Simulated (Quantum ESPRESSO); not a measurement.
A calculation with Quantum ESPRESSO 7.5 of CuCl2 (native input, structure typed inline):

Contents of pw.in:

```
&CONTROL
  calculation = 'scf'
  prefix = 'pwscf'
  outdir = './tmp'
  pseudo_dir = './pseudo'
  tprnfor = .true.
  tstress = .true.
  disk_io = 'nowf'
/
&SYSTEM
  ibrav = 0
  nat = 3
  ntyp = 2
  ecutwfc = 55
  ecutrho = 440
  nbnd = 19
  occupations = 'smearing'
  smearing = 'fd'
  degauss = 0.00367493
/
&ELECTRONS
  conv_thr = 6d-10
  electron_maxstep = 120
  mixing_beta = 0.5
/
ATOMIC_SPECIES
Cu    63.5460 Cu.paw.z_11.ld1.psl.v1.0.0-low.upf
Cl    35.4500 cl_pbe_v1.4.uspp.F.UPF
CELL_PARAMETERS angstrom
  -2.2548590000    2.2548590000    6.8599030000
   2.2548590000   -2.2548590000    6.8599030000
   2.2548590000    2.2548590000   -6.8599030000
ATOMIC_POSITIONS crystal
Cu     0.0000000000    0.0000000000    0.0000000000
Cl     0.0000000000    0.5000000000    0.5000000000
Cl     0.5000000000    0.0000000000    0.5000000000
K_POINTS automatic
8 8 8 0 0 0
```

Potentials or basis: SSSP 1.3 efficiency PBE.

Command:

```sh
$ OMP_NUM_THREADS=1 mpirun -n 2 pw.x -nk 2 -in pw.in > pw.out
```

Measurements of this composition are mostly on another form, of space group No. 12.

Problem. Write the same calculation in another form: ASE script, structure typed inline.

Solution. As run:

Contents of run.py:

```python
import numpy as np
from ase.calculators.espresso import Espresso, EspressoProfile
from ase import Atoms

atoms = Atoms(['Cu', 'Cl', 'Cl'],
              cell=[[-2.254859, 2.254859, 6.859903], [2.254859, -2.254859, 6.859903], [2.254859, 2.254859, -6.859903]],
              scaled_positions=[[0.0, 0.0, 0.0], [0.0, 0.5, 0.5], [0.5, 0.0, 0.5]],
              pbc=True)

input_data = {
    'control': {'calculation': 'scf', 'prefix': 'pwscf', 'outdir': './tmp', 'tprnfor': True, 'tstress': True, 'disk_io': 'nowf'},
    'system': {'ecutwfc': 55.0, 'ecutrho': 440.0, 'nbnd': 19, 'occupations': 'smearing', 'smearing': 'fd', 'degauss': 0.00367493},
    'electrons': {'conv_thr': 6e-10, 'electron_maxstep': 120, 'mixing_beta': 0.5},
}
pseudopotentials = {'Cl': 'cl_pbe_v1.4.uspp.F.UPF', 'Cu': 'Cu.paw.z_11.ld1.psl.v1.0.0-low.upf'}
profile = EspressoProfile(command='mpirun -n 2 pw.x -nk 2', pseudo_dir='pseudo')
dft = Espresso(profile=profile, input_data=input_data, pseudopotentials=pseudopotentials, kpts=(8, 8, 8), koffset=(0, 0, 0))
atoms.calc = dft

print(f'energy {atoms.get_potential_energy():.8f} eV')
print('forces (eV/A)')
print(np.round(atoms.get_forces(), 6))
print('stress (eV/A^3, Voigt)')
print(np.round(atoms.get_stress(), 8))
print(f'Fermi level {dft.get_fermi_level():.4f} eV')
```

Potentials or basis: SSSP 1.3 efficiency PBE.

Command:

```console
$ OMP_NUM_THREADS=1 python run.py
```

Both were run:

|  | native input, structure typed inline | ASE script, structure typed inline |
| --- | --- | --- |
| Pressure | 0.2 GPa | 0.2 GPa |
| Band gap on the k mesh | none (metal or under the smearing width) | none (metal or under the smearing width) |

Keys that steer only the numerical path or the files written may differ.

Caveat: an odd number of electrons without spin polarisation forces a metal; a magnetic or distorted state may lie lower; the run has no spin polarisation; semilocal functionals often make such compounds metallic where correlation or magnetic order opens a gap, which also shifts bond lengths.

Time and hardware: two timed runs behind this (PBE single point; inputs of 3 atoms) took 3.9 min of wall time each, on 2 MPI ranks of Arm Neoverse V1. The hosts were shared with other jobs, which can slow a run.
